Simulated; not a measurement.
C: the effect of functional

C:

```xyz
2
Lattice="2.0986 -1.2117 0.0000 2.0986 1.2117 0.0000 -1.3604 0.0000 3.4555" Properties=species:S:1:pos:R:3 pbc="T T T"
C    -0.6609    0.0000    3.4552
C     3.4976    0.0000    0.0003
```

This is a stacking variant of graphite.

The cell isn't the ideal one: volume scaled by 0.96.

Alike in all runs:

| Quantity | Value |
| --- | --- |
| Program | unnamed code |
| Task | single point |
| Potentials or basis | all-electron LAPW, scalar-relativistic |
| Basis error allowed | 0.001 eV/atom |
| k mesh | 13 × 13 × 8 |
| Occupations | fermi-dirac, width 0.05 eV |
| Spin | no spin polarisation |

```csv
functional,cutoff,gap on the mesh (eV),pressure (GPa)
LDA,547 eV (chosen from the basis error),0.91,7.5
PBEsol,543 eV (chosen from the basis error),0.93,12.8
r2SCAN,542 eV (chosen from the basis error),?,?
```

What does the run with functional r2SCAN give?

gap on the mesh 1.00 eV; pressure 11.7 GPa.

Caveats: an odd mesh through Γ misses points on the zone boundary, where band edges often lie; this functional lacks dispersion, which binds the layers, so the pressure and a relaxed spacing across them are unreliable (some runs).

Wall-clock times with 2 atoms in the input: r2SCAN single point, 75 s; PBEsol single point, 76 s; LDA single point, 1.7 min. They ran on one thread of Intel Xeon at 2.5 GHz (Skylake/Cascade Lake). This isn't a like-for-like benchmark. The hosts were shared, so the times are rough. The program was a development build.
